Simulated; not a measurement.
# Mg3Si (Pmm2): further runs

Runs on Mg3Si. Level: PBEsol. Tasks: relaxation of cell and atoms.

All numbers are computed with an electronic-structure code; they aren't measurements. Logs are shortened: lines on timing, memory, paths and dates and some standing lists are left out, and cuts for length are marked.

**1. Starting point**

It takes space group Pmm2 (No. 25, orthorhombic). Conventional cell: a = 3.127 Å, b = 4.935 Å, c = 5.196 Å, α = 90.00°, β = 90.00°, γ = 90.00°. Si (site symmetry mm2) is surrounded by 10 Mg at 2.98 to 3.05 Å and 2 Si at 3.13 Å. Around Mg (site symmetry mm2) lie 10 Mg at 2.97 to 3.13 Å and 2 Si at 2.98 Å. Mg (site symmetry mm2) has 8 Mg at 2.97 to 3.13 Å and 4 Si at 3.04 Å as nearest neighbours. Mg (site symmetry mm2) is surrounded by 4 Si at 3.02 to 3.05 Å and 8 Mg at 3.04 to 3.13 Å.

The cell comes from a database or a generator and needn't be the stable form of this composition.

**2. Relaxation of cell and atoms, PBEsol**

Input file input.yaml:

```yaml
crystal:
  lattice:
    - [3.127251, 0.0, 0.0]
    - [0.0, 4.935192, 0.0]
    - [0.0, 0.0, 5.196337]
  atoms:
    - { symbol: Si, position: [0.5, 0.0, 0.164367] }
    - { symbol: Mg, position: [0.5, 0.5, 0.841382] }
    - { symbol: Mg, position: [0.0, 0.5, 0.326476] }
    - { symbol: Mg, position: [0.0, 0.0, 0.667775] }
hamiltonian:
  xc: pbesol
  pseudopotentials: { kind: paw }
kpoints:
  mp_grid: { grid: [9, 6, 5] }
scf:
  occupations: { method: fermi_dirac, width: 0.05 }
output:
  forces: true
  stress: true
  eigenvalues: true
  write_density: true
  write_potential: true
  elf: true
  volumetric_format: npy
relax:
  f_tol: 0.01
  max_steps: 40
  cell: { stress_tol: 0.05 }
```

Potentials or basis: built-in PAW.

Run with:

```bash
$ dft run input.yaml --threads 2 --pin off --max-ram 5632MiB --backend cpu --events-out ev --progress --plain --runs-dir out
```

Output:

```text
Warning: RAYON_NUM_THREADS=2 ignored (pool sized by the plan → 2); use --threads N
Engine: dft, aarch64-unknown-linux-gnu
Pseudopotentials: kind: paw
Pseudopotential: Si, paw, valence charge 4, recommended cutoff 420 eV (normal), Si.paw
Pseudopotential: Mg, paw, valence charge 10, recommended cutoff 420 eV (normal), Mg.paw
Functional definition: PBEsol
  exchange = pbesol_x
  correlation = pbesol_c
Crystal: 4 atoms, lattice volume = 80.198 Å³
Basis set: ecut = 420 eV, 1571 PW (Γ), exchange–correlation on 48×72×72 points (8 copies of the dense FFT grid, shifted against one another)
Bands: 21, of which v1, the nominal top of the filled ones, is band 17 counted from 1 (16 counted from 0)
Symmetry: 4 space group operations
Space group: Pmm2 (ITA 25), of the structure as read, at distance tolerance 4.3e-5 Å
k-points: 60 of 270 (time reversal used)
Non-local potential: Si, projectors of the file, l = 0: 2, l = 1: 2, l = 2: 2
Non-local potential: Mg, projectors of the file, l = 0: 3, l = 1: 2, l = 2: 1
PAW form: soft (Blöchl's): semilocal exchange-correlation on the pseudo side does not see the compensation charge
PAW frozen core: Si, regenerated for the run's functional, and the local potential with it (the file was generated under x = pbe(κ = 0.804, μ = 0.2195149727645171), c = pbe(β = 0.06672455060314922))
PAW frozen core: Mg, regenerated for the run's functional, and the local potential with it (the file was generated under x = pbe(κ = 0.804, μ = 0.2195149727645171), c = pbe(β = 0.06672455060314922))
PAW one-centre angular grid: Si, 110 points (default); XC on 64 Gauss nodes
PAW one-centre angular grid: Mg, 110 points (default); XC on 64 Gauss nodes
Initial density: superposition of atomic densities (neutral atoms: chi_scale 0, normalization atom), corrected by the library's trained network
Initial wavefunctions: pseudopotential atomic-orbital guess
Functional: x = pbesol(κ = 0.804, μ = 0.12345679012345678), c = pbesol(β = 0.046)
SCF iter   1: F=—  HF=-6357.312066 eV  |F-HF|=—  |Δ(HF+E_count)|=         —  Δρ=2.04e-3  dr2=3.77e-3  ethr=1.77e-3  ⟨swp⟩=5.8  Hψ=5906  notcnv=0
preconditioner: auto → Kerker (q_TF=auto, 2.365 Å⁻¹)  [metal: Δε(μ)=0.009 eV  Ē_g=5.984 eV  σ=0.050 eV  W_gap=0.04  n_scr=14 (ndim 8)  ℏωp=13.1 eV  f_vac=0.000  D(μ)=2.12/eV (n_scr^D=10)]
SCF iter   2: F=—  HF=-6357.309647 eV  |F-HF|=—  |Δ(HF+E_count)|=   2.42e-3  Δρ=9.62e-4  dr2=1.09e-3  ethr=1.11e-5  ⟨swp⟩=2.6  Hψ=2751  notcnv=0
SCF iter   3: F=—  HF=-6357.309341 eV  |F-HF|=—  |Δ(HF+E_count)|=   3.06e-4  Δρ=2.59e-4  dr2=1.33e-4  ethr=3.21e-6  ⟨swp⟩=2.0  Hψ=2136  notcnv=0
SCF iter   4: F=—  HF=-6357.309309 eV  |F-HF|=—  |Δ(HF+E_count)|=   3.17e-5  Δρ=1.13e-4  dr2=2.01e-5  ethr=3.92e-7  ⟨swp⟩=2.0  Hψ=2146  notcnv=0
SCF iter   5: F=—  HF=-6357.309263 eV  |F-HF|=—  |Δ(HF+E_count)|=   4.60e-5  Δρ=3.40e-5  dr2=1.15e-6  ethr=5.90e-8  ⟨swp⟩=2.0  Hψ=1745  notcnv=0
SCF iter   6: F=-6357.309263 eV  HF=-6357.309263 eV  |F-HF|=6.12e-8  |Δ(HF+E_count)|=   3.38e-7  Δρ=8.85e-6  dr2=4.40e-8  ethr=2.94e-10  ⟨swp⟩=6.4  Hψ=8332  notcnv=0
SCF 1 converged in 6 iterations: F = -6357.309263 eV  dr2 = 4.40e-8
relax step   1: F+E_penalty+E_count = -6357.30926259 eV  Δ(F+E_penalty+E_count) = +0.000e0 eV  max|allowed force component| = 3.491e-2 eV/Å  Δτ_max = 0.0000 Å  P = -1.163 GPa  Ω = 80.198 Å³  (6 SCF iters, dr2 threshold 1.00e-7 eV, accepted)
Crystal: 4 atoms, lattice volume = 78.035 Å³
Basis set: ecut = 420 eV, 1499 PW (Γ), exchange–correlation on 48×72×72 points (8 copies of the dense FFT grid, shifted against one another)
Initial density: handed on by an earlier stage of this run
Initial wavefunctions: those handed on with the density
iter 1 solved again at ethr=5.74e-6 eV; its pass at ethr=3.10e-3 eV (dr2=1.95e-3 eV) is discarded
SCF iter   1: F=—  HF=-6357.321299 eV  |F-HF|=—  |Δ(HF+E_count)|=         —  Δρ=8.68e-4  dr2=1.95e-3  ethr=5.74e-6  ⟨swp⟩=1.0  Hψ=7021  notcnv=0
preconditioner: auto → Kerker (q_TF=auto, 2.376 Å⁻¹)  [metal: Δε(μ)=0.017 eV  Ē_g=6.081 eV  σ=0.050 eV  W_gap=0.08  n_scr=14 (ndim 8)  ℏωp=13.3 eV  f_vac=0.000  D(μ)=1.99/eV (n_scr^D=10)]
SCF iter   2: F=—  HF=-6357.320963 eV  |F-HF|=—  |Δ(HF+E_count)|=   3.36e-4  Δρ=5.28e-4  dr2=7.11e-4  ethr=5.74e-6  ⟨swp⟩=1.0  Hψ=1261  notcnv=0
SCF iter   3: F=—  HF=-6357.320782 eV  |F-HF|=—  |Δ(HF+E_count)|=   1.81e-4  Δρ=9.61e-5  dr2=1.72e-5  ethr=2.09e-6  ⟨swp⟩=2.0  Hψ=1479  notcnv=0
SCF iter   4: F=—  HF=-6357.320750 eV  |F-HF|=—  |Δ(HF+E_count)|=   3.24e-5  Δρ=3.60e-5  dr2=6.35e-7  ethr=5.05e-8  ⟨swp⟩=2.0  Hψ=2107  notcnv=0
SCF iter   5: F=-6357.320749 eV  HF=-6357.320749 eV  |F-HF|=6.99e-8  |Δ(HF+E_count)|=   5.41e-7  Δρ=8.92e-6  dr2=1.08e-7  ethr=1.18e-9  ⟨swp⟩=9.9  Hψ=9724  notcnv=0
SCF 2 converged in 5 iterations: F = -6357.320749 eV  dr2 = 1.08e-7
  Residual-converged pass: ⟨swp⟩=1.0  Hψ=1500  notcnv=0  max |occ|·‖R‖ = 7.1e-9 eV (tolerance 1.0e-8 eV)  dr2=1.08e-7  dr2_onsite=4.23e-9  max |Δocc| = 5.2e-11
[... 50 lines left out ...]
preconditioner: auto → Kerker (q_TF=auto, 2.376 Å⁻¹)  [metal: Δε(μ)=0.014 eV  Ē_g=6.126 eV  σ=0.050 eV  W_gap=0.07  n_scr=12 (ndim 8)  ℏωp=13.3 eV  f_vac=0.000  D(μ)=1.01/eV (n_scr^D=4)]
SCF iter   2: F=—  HF=-6357.365876 eV  |F-HF|=—  |Δ(HF+E_count)|=   3.60e-5  Δρ=1.30e-4  dr2=2.44e-5  ethr=1.59e-7  ⟨swp⟩=1.0  Hψ=1261  notcnv=0
SCF iter   3: F=—  HF=-6357.365869 eV  |F-HF|=—  |Δ(HF+E_count)|=   6.63e-6  Δρ=1.94e-5  dr2=3.21e-7  ethr=7.17e-8  ⟨swp⟩=2.0  Hψ=1466  notcnv=0
SCF iter   4: F=-6357.365869 eV  HF=-6357.365869 eV  |F-HF|=2.09e-8  |Δ(HF+E_count)|=   1.07e-7  Δρ=5.63e-6  dr2=3.22e-8  ethr=7.22e-10  ⟨swp⟩=9.0  Hψ=8734  notcnv=0
SCF 7 converged in 4 iterations: F = -6357.365869 eV  dr2 = 3.22e-8
relax step   7: F+E_penalty+E_count = -6357.36586894 eV  Δ(F+E_penalty+E_count) = -5.218e-4 eV  max|allowed force component| = 8.559e-3 eV/Å  Δτ_max = 0.0065 Å  P = +0.008 GPa  Ω = 77.882 Å³  energy of the carried Pulay correction = +1.085e-4 eV  (4 SCF iters, dr2 threshold 2.46e-7 eV, accepted)
Basis set: ecut = 420 eV, 1509 PW (Γ), exchange–correlation on 40×72×72 points (8 copies of the dense FFT grid, shifted against one another)
Initial wavefunctions: pseudopotential atomic-orbital guess (no wavefunctions were taken with the density)
iter 1 solved again at ethr=9.74e-8 eV; its pass at ethr=3.10e-3 eV (dr2=3.31e-5 eV) is discarded
SCF iter   1: F=—  HF=-6357.365837 eV  |F-HF|=—  |Δ(HF+E_count)|=         —  Δρ=4.29e-5  dr2=8.45e-8  ethr=9.74e-8  ⟨swp⟩=3.5  Hψ=9465  notcnv=0
SCF iter   2: F=—  HF=-6357.365845 eV  |F-HF|=—  |Δ(HF+E_count)|=   8.10e-6  Δρ=2.20e-5  dr2=3.22e-8  ethr=2.49e-10  ⟨swp⟩=2.0  Hψ=2122  notcnv=0
SCF iter   3: F=—  HF=-6357.365845 eV  |F-HF|=—  |Δ(HF+E_count)|=   4.27e-7  Δρ=1.37e-6  dr2=1.36e-9  ethr=9.46e-11  ⟨swp⟩=2.0  Hψ=1509  notcnv=0
SCF iter   4: F=—  HF=-6357.365845 eV  |F-HF|=—  |Δ(HF+E_count)|=  4.10e-10  Δρ=8.10e-7  dr2=3.14e-10  ethr=4.00e-12  ⟨swp⟩=2.1  Hψ=2031  notcnv=0
SCF iter   5: F=-6357.365845 eV  HF=-6357.365845 eV  |F-HF|=3.64e-12  |Δ(HF+E_count)|=  5.46e-10  Δρ=1.15e-7  dr2=9.49e-12  ethr=1.00e-12  ⟨swp⟩=5.0  Hψ=6239  notcnv=0
SCF 8 converged in 5 iterations: F = -6357.365845 eV  dr2 = 9.49e-12
relax step   8: F+E_penalty+E_count = -6357.36584498 eV  Δ(F+E_penalty+E_count) = +2.397e-5 eV  max|allowed force component| = 8.548e-3 eV/Å  Δτ_max = 0.0000 Å  P = +0.009 GPa  Ω = 77.882 Å³  stress off target by 4.62e-2 GPa  SCF on the basis re-selected at this cell (its energy is not comparable with the rows above)  (5 SCF iters)
basis re-selected at this cell: Δ(F+E_penalty+E_count) = +2.397e-5 eV, ΔP = +0.001 GPa vs the last step (what re-selecting the basis moved, of the pressure what is left beyond the Pulay correction that the steps carried, after the strain that the cell walked since its last selection, with what the two solves' SCF thresholds leave and, on support functions, any second-order correction that the steps lacked; it is no measure of the basis error at this ecutwfc). The dense FFT grid was sized anew with the basis: this SCF ran on 20×36×36 points, the steps before it on 24×36×36, so part of this shift can come from that change (see relax.cell in the input reference). This SCF's stress stands 4.62e-2 GPa from its target on what of the cell is left free (relax.cell.stress_tol is 5.00e-2 GPa) and its largest allowed force component is 8.55e-3 eV/Å (relax.f_tol is 1.00e-2 eV/Å): within both
SCF converged after 5 iterations
Free energy (F): -6357.365845 eV
Harris-Foulkes:  -6357.365845 eV  (|F-HF|=3.64e-12)
Internal energy: -6357.357658 eV  (E = F + TS)
E sigma→0 (E₀):  -6357.361752 eV
Entropy (-TS):   -0.008187 eV (-2.047 meV/atom)
Fermi energy:    7.074579 eV
--- Per-component energies (eV) ---
  E_band       = -1016.923649
  E_kinetic    = 264.892973
  E_local      = -4912.579405  (includes V_loc(G=0)·N_el)
  E_nonlocal   = 314.515014
  E_hartree    = 1777.558000
  E_xc         = -140.062565
  E_vxc        = -157.529898  (∫ρ·V_xc dr)
  E_paw        = -1341.546007  (= ΣΔE_a)
  E_vpaw       = -81.338439  (= ΣTr[D̂ρ^β])
  E_aug_tail   = 0.000005  (compensation charges beyond the density's cutoff)
  E_ewald      = -2320.343821
  E_core_change = 0.208147  (= ΣΔE_core)
  E_smearing   = -0.008187  (= −TS)
  E_closure    = -0.000000  (closes the sum)
  Σ components = -6357.365845   (vs F -6357.365845, Δ=0.00e0)
--- Forces (eV/Å), atoms counted from 1 ---
  atom   1  Si     0.00000000     0.00000000    -0.00120884
  atom   2  Mg    -0.00000000     0.00000000    -0.00662661
  atom   3  Mg     0.00000000     0.00000000     0.00854790
  atom   4  Mg    -0.00000000     0.00000000    -0.00071165
  max |Σ_I F_I| component: 8.09e-7 eV/Å
--- Stress (GPa, compression-positive) ---
       -0.015408       0.000000       0.000000
        0.000000      -0.004270       0.000000
        0.000000       0.000000       0.046235
  P = ⅓ Tr σ = 0.0089 GPa (0.089 kbar)
--- Band table (eV; the first three rows and the last of 60) ---
  k-point 0: bands = ["-68.6106", "-68.6058", "-68.3579", "-35.5646", "-35.5528", "-35.5444", "-35.5417", "-35.5366", "-35.5335", "-35.3016", "-35.3002", "-35.2780", "-2.6705", "2.6506", "3.3167", "3.7464", "5.0064", "8.5327", "9.2532", "9.6178", "9.9052"]
  k-point 1: bands = ["-68.6106", "-68.6058", "-68.3579", "-35.5645", "-35.5523", "-35.5443", "-35.5418", "-35.5365", "-35.5335", "-35.3016", "-35.3009", "-35.2780", "-2.5500", "1.5180", "3.8799", "4.1572", "5.7803", "7.3636", "8.0300", "11.2218", "11.5690"]
  k-point 2: bands = ["-68.6106", "-68.6058", "-68.3579", "-35.5644", "-35.5516", "-35.5440", "-35.5419", "-35.5365", "-35.5336", "-35.3020", "-35.3016", "-35.2781", "-2.3077", "0.5705", "4.1716", "4.8035", "6.1544", "6.3496", "8.6215", "11.2286", "12.6015"]
  k-point 59: bands = ["-68.6072", "-68.6029", "-68.3547", "-35.5782", "-35.5765", "-35.5594", "-35.5498", "-35.5405", "-35.5354", "-35.3194", "-35.2982", "-35.2974", "1.0895", "3.6841", "4.3289", "4.7314", "5.6071", "6.8486", "7.2980", "7.7782", "11.3203"]
--- Relaxed structure (7 steps of the walk, 7 accepted, 1 SCFs on fresh bases) ---
  F+E_penalty+E_count = -6357.36584498 eV   max|allowed force component| = 8.548e-3 eV/Å   (the final SCF, on the basis selected at the relaxed cell)
  cell:  # Å, volume = 77.8820 Å³
    - [2.932463424518234, 0.0, 0.0]
    - [0.0, 4.9793142033810645, 0.0]
    - [0.0, 0.0, 5.333775204688158]
  atoms:
    - { symbol: Si, position: [0.5, 0.0, 0.16123037469079304] }
    - { symbol: Mg, position: [0.5, 0.5, 0.8458103692650294] }
    - { symbol: Mg, position: [0.0, 0.5, 0.33101619226846646] }
    - { symbol: Mg, position: [0.0, 0.0, 0.6619430637757112] }
```

It took 47 s on 2 threads of Arm Neoverse V1, shared host; peak memory 0.38 GiB.

Results:

```yaml
Free_energy: -6357.3658 eV
Relaxed_volume: 19.47 Å³/atom
Relaxed_cell: a = 2.932 Å, b = 4.979 Å, c = 5.334 Å, α = 90.00°, β = 90.00°, γ = 90.00°
Space_group_after_relaxing_to_0.05_Å: Pmm2 (No. 25)
Energy_gained_by_relaxing: 14.1 meV/atom
Ionic_steps: 8
Pressure_after_relaxing: 0.0 GPa
Largest_force_after_relaxing: 0.009 eV/Å
Band_gap_on_the_k_mesh: none (metal or under the smearing width)
```

Forces in eV/Å, atoms in the order of the input:
```
Si   0.000  0.000 -0.001
Mg   0.000  0.000 -0.007
Mg   0.000  0.000  0.009
Mg   0.000  0.000 -0.001
```

Step by step:
| step | energy change (eV) | largest force (eV/Å) | volume (Å³) |
| --- | --- | --- | --- |
| 1 | 0.0000 | 0.0349 | 80.20 |
| 2 | -0.0115 | 0.0080 | 78.03 |
| 3 | -0.0199 | 0.0343 | 77.31 |
| 4 | -0.0394 | 0.0439 | 76.84 |
| 5 | -0.0527 | 0.0547 | 76.66 |
| 6 | -0.0561 | 0.0218 | 78.27 |
| 7 | -0.0566 | 0.0086 | 77.88 |
| 8 | -0.0566 | 0.0085 | 77.88 |

Final structure:
```cif
data_structure
_symmetry_space_group_name_H-M 'P 1'
_symmetry_Int_Tables_number 1
_cell_length_a 2.9325
_cell_length_b 4.9793
_cell_length_c 5.3338
_cell_angle_alpha 90.000
_cell_angle_beta 90.000
_cell_angle_gamma 90.000
_cell_volume 77.88
loop_
_atom_site_label
_atom_site_type_symbol
_atom_site_fract_x
_atom_site_fract_y
_atom_site_fract_z
_atom_site_occupancy
Si1 Si 0.50000 0.00000 0.16123 1
Mg1 Mg 0.50000 0.50000 0.84581 1
Mg2 Mg 0.00000 0.50000 0.33102 1
Mg3 Mg 0.00000 0.00000 0.66194 1
```

Levels at points of the mesh, in eV from the Fermi level:
| k point | band 13 | band 14 | band 15 | band 16 | band 17 | band 18 | band 19 | band 20 | band 21 |
| --- | --- | --- | --- | --- | --- | --- | --- | --- | --- |
| (0.00, 0.00, 0.00) | -9.75 | -4.42 | -3.76 | -3.33 | -2.07 | 1.46 | 2.18 | 2.54 | 2.83 |
| (0.00, -0.50, 0.00) | -9.19 | -6.56 | -3.17 | -2.50 | -1.99 | -0.77 | 3.47 | 4.36 | 5.62 |

Caveat: the plane-wave basis is chosen anew once the cell has moved, so the energies of steps on either side of that aren't comparable; the PAW data sets come from PBE, with cores solved anew for the run's functional, which leaves a small shift of forces and pressure.

**3. Relaxation of cell and atoms, PBEsol, target pressure 2 GPa, at which the enthalpy is minimised**

input.yaml, as its differences from that of step 2:

```diff
@@ -21,6 +21,2 @@
   eigenvalues: true
-  write_density: true
-  write_potential: true
-  elf: true
-  volumetric_format: npy
 relax:
@@ -28,2 +24,2 @@
   max_steps: 40
-  cell: { stress_tol: 0.05 }
+  cell: { stress_tol: 0.05, p_target: 2.0 }
```

Potentials or basis: built-in PAW.

Run with:

```bash
$ dft run input.yaml --threads 2 --pin off --max-ram 5632MiB --backend cpu --events-out ev --progress --plain --runs-dir out
```

Wall time 42 s (2 threads of Arm Neoverse V1, shared host); peak memory 0.38 GiB.

Results (log left out):

```
Free energy                                            : -6357.3484 eV
Relaxed volume                                         : 18.75 Å³/atom
Relaxed cell                                           : a = 2.897 Å, b = 4.916 Å, c = 5.266 Å, α = 90.00°, β = 90.00°, γ = 90.00°
Space group after relaxing (to 0.05 Å)                 : Pmm2 (No. 25)
Energy change on relaxing (the enthalpy is what falls) : -9.8 meV/atom
Ionic steps                                            : 8
Pressure after relaxing                                : 2.0 GPa
Largest force after relaxing                           : 0.003 eV/Å
Band gap on the k mesh                                 : none (metal or under the smearing width)
```

Forces on the atoms (eV/Å):
```
Si   0.000  0.000  0.000
Mg   0.000  0.000 -0.003
Mg   0.000  0.000  0.003
Mg   0.000  0.000 -0.001
```

Step by step:
```
step  energy change (eV)  largest force (eV/Å)  volume (Å³)
   1              0.0000                0.0349        80.20
   2              0.0155                0.0398        74.44
   3              0.0003                0.0445        74.73
   4             -0.0171                0.0334        74.36
   5             -0.0286                0.0399        74.27
   6             -0.0411                0.0118        75.15
   7             -0.0392                0.0033        74.99
   8             -0.0391                0.0034        74.99
```

Final structure:
```xyz
4
Lattice="2.8967 0.0000 0.0000 0.0000 4.9165 0.0000 0.0000 0.0000 5.2657" Properties=species:S:1:pos:R:3 pbc="T T T"
Si    1.4484    0.0000    0.8485
Mg    1.4484    2.4582    4.4524
Mg    0.0000    2.4582    1.7470
Mg    0.0000    0.0000    3.4835
```

Levels at points of the mesh, in eV from the Fermi level:
| k point | band 13 | band 14 | band 15 | band 16 | band 17 | band 18 | band 19 | band 20 | band 21 |
| --- | --- | --- | --- | --- | --- | --- | --- | --- | --- |
| (0.00, 0.00, 0.00) | -9.94 | -4.47 | -3.88 | -3.44 | -2.09 | 1.48 | 2.27 | 2.54 | 2.94 |
| (0.00, -0.50, 0.00) | -9.36 | -6.72 | -3.27 | -2.51 | -2.05 | -0.77 | 3.59 | 4.45 | 5.83 |

Caveat: the plane-wave basis is chosen anew once the cell has moved, so the energies of steps on either side of that aren't comparable; the PAW data sets come from PBE, with cores solved anew for the run's functional, which leaves a small shift of forces and pressure.

**4. Relaxation of cell and atoms, PBEsol, target pressure 5 GPa, at which the enthalpy is minimised**

input.yaml, as its differences from that of step 3:

```diff
@@ -24,2 +24,2 @@
   max_steps: 40
-  cell: { stress_tol: 0.05, p_target: 2.0 }
+  cell: { stress_tol: 0.05, p_target: 5.0 }
```

Run with:

```bash
$ dft run input.yaml --threads 2 --pin off --max-ram 5632MiB --backend cpu --events-out ev --progress --plain --runs-dir out
```

Run time: 48 s. Hardware: 2 threads of Arm Neoverse V1, shared host; peak memory 0.39 GiB.

Results (log left out):

```yaml
Free_energy: -6357.2724 eV
Relaxed_volume: 17.86 Å³/atom
Relaxed_cell: a = 2.853 Å, b = 4.834 Å, c = 5.181 Å, α = 90.00°, β = 90.00°, γ = 90.00°
Space_group_after_relaxing_to_0.05_Å: Pmm2 (No. 25)
Energy_change_on_relaxing_the_enthalpy_is_what_falls: +9.2 meV/atom
Ionic_steps: 8
Pressure_after_relaxing: 5.0 GPa
Largest_force_after_relaxing: 0.004 eV/Å
Band_gap_on_the_k_mesh: none (metal or under the smearing width)
```

Forces on the atoms (eV/Å):
```
Si   0.000  0.000 -0.003
Mg   0.000  0.000 -0.001
Mg   0.000  0.000 -0.001
Mg   0.000  0.000  0.004
```

Step by step:
```tsv
step	energy change (eV)	largest force (eV/Å)	volume (Å³)
1	0.0000	0.0349	80.20
2	0.1236	0.0752	70.35
3	0.0736	0.0599	71.35
4	0.0407	0.0433	71.75
5	0.0268	0.0272	71.78
6	0.0332	0.0185	71.57
7	0.0366	0.0044	71.46
8	0.0369	0.0044	71.46
```

Final structure:
```
Si Mg
1.0
     2.85318    0.00000    0.00000
     0.00000    4.83423    0.00000
     0.00000    0.00000    5.18062
Si Mg
1 3
Direct
  0.50000 0.00000 0.16123
  0.50000 0.50000 0.84528
  0.00000 0.50000 0.33251
  0.00000 0.00000 0.66098
```

Levels at points of the mesh, in eV from the Fermi level:
| k point | band 15 | band 16 | band 17 | band 18 | band 19 | band 20 |
| --- | --- | --- | --- | --- | --- | --- |
| (0.00, 0.00, 0.00) | -4.03 | -3.58 | -2.12 | 1.52 | 2.41 | 2.53 |
| (0.00, -0.50, 0.00) | -3.41 | -2.52 | -2.12 | -0.79 | 3.76 | 4.58 |

Caveat: the plane-wave basis is chosen anew once the cell has moved, so the energies of steps on either side of that aren't comparable; the PAW data sets come from PBE, with cores solved anew for the run's functional, which leaves a small shift of forces and pressure.

[end of part 1 of 2]
